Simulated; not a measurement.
A crystal relaxed with r2SCAN in a plane-wave code has space group R3m:H (No. 160) and a = 7.715 Å, c = 9.498 Å.

```tsv
atom	site	x	y	z
Xx	3a	0.3333	0.6667	0.6647
Ge	3a	0.3333	0.6667	0.1817
Cl	9b	0.1831	0.3662	0.3143
```

The r2SCAN gap is direct at T: 2.43 eV. With HSE06 the gap is 2.88 eV and direct, at T. Meshes: r2SCAN 6×6×6, HSE06 4×4×4. r2SCAN's ε∞ is 3.5 along x and y, 3.4 along z.

Question: Which element is Xx?
A. Rb
B. Li
C. Cs
D. Na

Answer: C. Xx is Cs: CsGeCl3 (R3m) from a database structure. Around Cs lie 12 Cl at 3.87–3.89 Å; around Ge lie 6 Cl at 2.37–3.10 Å; around Cl lie 2 Ge at 2.37–3.10 Å and 4 Cs at 3.87–3.89 Å.

The values are computed, spin-unpolarised, and not measurements.

The runs are scalar-relativistic, without spin-orbit coupling.

The meshes of the hybrids are coarse, so their gaps aren't converged to the digits shown.

Timing: 8 timed runs behind this (inputs of 5 atoms) needed 5.3 s to 2.2 min of wall time each (median 24 s), on 4 threads of Arm Neoverse V1. The hosts were shared with other jobs. The program was a development build.
